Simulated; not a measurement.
**What is wrong with this input? (Ta$_{2}$N)**

The input below was meant for crystalline Ta$_{2}$N, with PBE, plane waves and PAW.

```yaml
crystal:
  lattice:
    - [10.0090745656, 0.0, 0.0]
    - [-5.0045372828, 8.6681128422, 0.0]
    - [0.0, 0.0, 9.333706057]
  atoms:
    - { symbol: Ta, position: [0.66636167, 0.66636167, 0.75361826] }
    - { symbol: Ta, position: [0.0, 0.33363833, 0.75361826] }
    - { symbol: Ta, position: [0.33363833, 0.0, 0.75361826] }
    - { symbol: Ta, position: [0.33363833, 0.33363833, 0.24638174] }
    - { symbol: Ta, position: [0.0, 0.66636167, 0.24638174] }
    - { symbol: Ta, position: [0.66636167, 0.0, 0.24638174] }
    - { symbol: "N", position: [0.6666666667, 0.3333333333, 0.5] }
    - { symbol: "N", position: [0.3333333333, 0.6666666667, 0.5] }
    - { symbol: "N", position: [0.0, 0.0, 0.0] }
basis:
  ecutwfc: 420
kpoints:
  mp_grid: { grid: [3, 3, 2] }
hamiltonian:
  xc: pbe
scf:
  occupations: { method: gaussian, width: 0.1 }
  max_iter: 68
output:
  forces: true
  stress: true
  eigenvalues: true
```

Command:

```bash
dft run input.yaml --threads 2 --pin off --max-ram 5120MiB --backend cpu --events-out ev --progress --plain --runs-dir out
```

Output, shortened (HF is the Harris–Foulkes energy, dr2 the density residual in eV):

```text
band count auto-derived: 69, from the close of a first SCF at 56 (N_el = 93.0; filled up to band 47; 56 by the electrons, moments and atoms)
Pseudopotential: Ta, paw, valence charge 13, recommended cutoff 420 eV (normal)
Pseudopotential: N, paw, valence charge 5, recommended cutoff 420 eV (normal)
Crystal: 9 atoms, lattice volume = 809.790 Å³
Basis set: ecut = 420 eV, 15823 PW (Γ), exchange–correlation on 144×144×128 points (8 copies of the dense FFT grid, shifted against one another)
Bands: 56, of which v1, the nominal top of the filled ones, is band 47 counted from 1 (46 counted from 0)
Symmetry: 12 space group operations
Space group: P-31m (ITA 162), of the structure as read, at distance tolerance 9.3e-5 Å
k-points: 6 of 18
Initial density: superposition of atomic densities, corrected by the library's trained network
SCF iter   1: HF=-60673.589987 eV  Δρ=1.82e-2  dr2=6.11e0
SCF iter   2: HF=-60676.986127 eV  Δρ=7.71e-2  dr2=9.87e1  recentre
SCF iter   3: HF=-60673.365652 eV  Δρ=7.11e-3  dr2=7.02e-1
SCF iter   4: HF=-60673.327354 eV  Δρ=4.08e-3  dr2=3.26e-1
   ...
iteration 37: the SCF's residuals had fallen too slowly under its mixing. It goes on by minimising its free energy, and can end on another state than longer mixing would; under `scf.algorithm: density_mixing` no SCF does so, but by `scf.convergence.dm_fallback`
SCF iter  40: HF=-60673.324220 eV  Δρ=8.21e-6  dr2=3.41e-7
SCF iter  41: F=-60673.324220 eV  HF=-60673.324220 eV  Δρ=1.80e-6  dr2=2.65e-8
SCF iter  42: F=-60673.324220 eV  HF=-60673.324220 eV  Δρ=1.79e-6  dr2=2.65e-8
SCF 1, on 56 bands, converged in 42 iterations: F = -60673.324220 eV; the run's SCF on all bands comes behind
The result of the SCF on 56 bands, without a stress, told ahead of the SCF on all bands, whose result is the run's:
SCF converged after 42 iterations
Stability not told: the SCF's own minimisation came to no verdict on its close, and a probe of this close did not settle it; the lowest value that the minimisation read is 5.1e-1 (residual 4.8e-3): no lower mode is shown, and none is ruled out
Free energy (F): -60673.324220 eV
E sigma→0 (E₀):  -60673.028801 eV
Entropy (-TS):   -0.590837 eV (-65.649 meV/atom)
Fermi energy:    -0.693929 eV
--- Forces (eV/Å), atoms counted from 1 ---
  atom   1  Ta     0.01731714     0.02999416    -0.22986344
  atom   2  Ta     0.01731714    -0.02999416    -0.22986344
  atom   3  Ta    -0.03463428     0.00000000    -0.22986344
  atom   4  Ta    -0.01731714    -0.02999416     0.22986344
  atom   5  Ta    -0.01731714     0.02999416     0.22986344
  atom   6  Ta     0.03463428     0.00000000     0.22986344
  atom   7  N      0.00000000    -0.00000000     0.00000000
  atom   8  N      0.00000000     0.00000000     0.00000000
  atom   9  N      0.00000000     0.00000000     0.00000000
```

**Question.** Which fault does the input hold?
A. Lattice vectors in bohr read as angstrom
B. One k-point for a metal
C. An unconverged density accepted at the iteration limit
D. A charge on a gapped cell under fixed occupations
E. A cutoff meant in rydberg typed as eV

**Answer.** A. Every length is 1.89 times too long, so the atoms are nearly free. The cure is the vectors in angstrom.

Fix (which also takes the mesh and iteration limit of the reference run):

```diff
 crystal:
   lattice:
-    - [10.0090745656, 0.0, 0.0]
-    - [-5.0045372828, 8.6681128422, 0.0]
-    - [0.0, 0.0, 9.333706057]
+    - [5.2965720514, 0.0, 0.0]
+    - [-2.6482860257, 4.5869659495, 0.0]
+    - [0.0, 0.0, 4.9391825701]
 kpoints:
-  mp_grid: { grid: [3, 3, 2] }
+  mp_grid: { grid: [12, 12, 8] }
 scf:
-  max_iter: 68
```

With the mended input the run converges and gives a pressure of 2.86 GPa, a largest force of 0.064 eV/Å, no gap. The faulty run's energy lay 8.97 eV per atom higher.

Time of the mended run: 85 s on 2 threads of Intel(R) Xeon(R) Processor @ 2.50GHz (Skylake/Cascade Lake), with other jobs on the host, peak memory 0.83 GiB.